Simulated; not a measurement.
# Pt: the effect of functional

The system is Pt.

```
CELL_PARAMETERS angstrom
-1.57359 1.57359 1.57359
1.57359 -1.57359 1.57359
1.57359 1.57359 -1.57359
ATOMIC_POSITIONS crystal
Pt 0.00000 0.00000 0.00000
```

This isn't the form of Pt at room conditions, which is fcc.

The cell isn't the ideal one: volume scaled by 0.98.

Alike in all runs:

- Program: an electronic-structure code
- Task: single point
- Potentials or basis: all-electron LAPW, scalar-relativistic
- Basis error allowed: 0.001 eV/atom
- k mesh: 12 × 12 × 12
- Occupations: fermi-dirac, width 0.05 eV
- Spin: no spin polarisation

| functional | cutoff | pressure (GPa) |
| --- | --- | --- |
| LDA | 281 eV (chosen from the basis error) | -11.7 |
| PBEsol | 281 eV (chosen from the basis error) | -6.6 |
| r2SCAN | 282 eV (chosen from the basis error) | ? |

Question: What does the run with functional r2SCAN give?

Answer: Pressure -2.0 GPa.

Wall-clock times: LDA single point, 9.9 s on one thread of Arm Neoverse V2; r2SCAN single point, 13 s on one thread of Arm Neoverse V2; PBEsol single point, 17 s on one thread of Arm Neoverse N1. Each time covers all that its run computed. The hosts were shared, and the program was a development build.
